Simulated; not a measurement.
# Ga2AsP: the cost of one run

Computed with an electronic-structure code (DFT PBEsol, scalar-relativistic, plane waves, PAW, unless a step's input says otherwise).

1 further run of the same task is left out (set aside as unsound or not needed). Runs told in other sessions of the task aren't counted.

**1. The structure to begin with**

Symmetry: R3m, No. 160, trigonal system. The conventional cell has a = 3.922 Å, b = 3.922 Å, c = 19.226 Å, α = 90.00°, β = 90.00°, γ = 120.00°. Around Ga (site symmetry 3m) lie 3 P at 2.39 Å and 1 As at 2.45 Å. Ga (site symmetry 3m) has 1 P at 2.36 Å and 3 As at 2.42 Å in its first shell of neighbours. Around P (site symmetry 3m) lie 4 Ga at 2.36 to 2.39 Å. As (site symmetry 3m) has 4 Ga at 2.42 to 2.45 Å in its first shell of neighbours.

Structure file:

```xyz
4
Lattice="1.9611 1.1322 6.4086 -1.9611 1.1322 6.4086 0.0000 -2.2645 6.4086" Properties=species:S:1:pos:R:3 pbc="T T T"
Ga    0.0000    0.0000   19.1779
Ga    0.0000    0.0000    9.6625
P     0.0000    0.0000   12.0183
As    0.0000    0.0000    2.3995
```

It goes back to an entry of the Materials Project, which need not be the stable form.

It is the result of an earlier relaxation at this level (volume 21.34 Å³/atom; gap on the mesh: 0.96 eV).

**2. Zero of energy**

Reference values: F = -13040.8788 eV; pressure 0.00 GPa; largest force 0.001 eV/Å; gap on the mesh 0.96 eV. It was computed beforehand with the settings of the runs below.

**3. Next: rattled cells**

All atoms are moved at random with no net shift, in some cells together with a random strain.

**4. At rms move = 0.370 Å**

input.yaml reads:

```yaml
crystal:
  lattice:
    - [2.5421885292, 1.2388794603, 6.4040891998]
    - [-1.5457052257, 1.3763553509, 6.0748708842]
    - [0.6172992654, -2.2902386346, 6.1820620696]
  atoms:
    - { symbol: Ga, position: [0.9056241877, 1.003346623, 1.0333550921] }
    - { symbol: Ga, position: [0.5338360638, 0.5094840292, 0.4879044483] }
    - { symbol: P, position: [0.7534236634, 0.5233683209, 0.6296242186] }
    - { symbol: As, position: [0.0571160749, 0.2138010168, 0.0991162309] }
basis:
  ecutwfc: 420
kpoints:
  mp_grid: { grid: [12, 12, 12] }
hamiltonian:
  xc: pbesol
scf:
  occupations: { method: gaussian, width: 0.05 }
output:
  forces: true
  stress: true
  eigenvalues: true
```

Run with:

```sh
> dft run input.yaml --threads 2 --pin off --max-ram 5120MiB --backend cpu --events-out ev --progress --plain --runs-dir out
```

**Question.** How long does this run take on 2 threads of Intel Xeon 6975P-C (Granite Rapids), shared host, and how much memory does it need?

About 53 s, with a peak of 1.8 GiB.
